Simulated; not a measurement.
TlI:

```xyz
2
Lattice="4.1980 0.0000 0.0000 0.0000 4.1980 0.0000 0.0000 0.0000 4.1980" Properties=species:S:1:pos:R:3 pbc="T T T"
Tl    0.0000    0.0000    0.0000
I     2.0990    2.0990    2.0990
```

| Property | Result |
| --- | --- |
| Program | unnamed code |
| Task | single point |
| Functional | PBE |
| Potentials or basis | all-electron LAPW, scalar-relativistic |
| Cutoff | 128 eV (chosen from the basis error) |
| Basis error allowed | 0.001 eV/atom |
| k mesh | 6 × 6 × 6 |
| Occupations | fermi-dirac, width 0.05 eV |
| Spin | no spin polarisation |

On this cell: pressure 1.2 GPa; largest force zero by symmetry; band gap on the k mesh 1.62 eV, indirect (least direct gap 1.97 eV).

The same run follows on a disturbed copy (atoms moved at random, drawn with an rms of 0.05 Å):

```
Tl I
1.0
     4.19800    0.00000    0.00000
     0.00000    4.19800    0.00000
     0.00000    0.00000    4.19800
Tl I
1 1
Direct
  0.99900 0.99330 0.00599
  0.49893 0.50474 0.49473
```

Problem. What changes?

Solution. The energy moves by +0.3 meV/atom; pressure 1.2 GPa; largest force 0.020 eV/Å; band gap on the k mesh 1.62 eV, indirect (least direct gap 1.98 eV).

Forces in eV/Å, atoms in the order of the input:
```
Tl   0.000  0.014 -0.014
I    0.000 -0.014  0.014
```

Caveats: spin-orbit coupling is left out, which as a rule narrows the gap of such compounds by several tenths of an eV.

A k mesh can miss the band edges.

Cost: of two timed runs behind this (PBE single point; inputs of 2 atoms), the shorter needed 7.5 s of wall time and the longer 56 s, on one thread of Arm Neoverse V1. Launch command: `dft run input.yaml --threads 1 --pin off --max-ram 2560MiB --backend cpu --events-out ev --progress --plain --runs-dir out`. The hosts were shared with other jobs. The program was a development build.
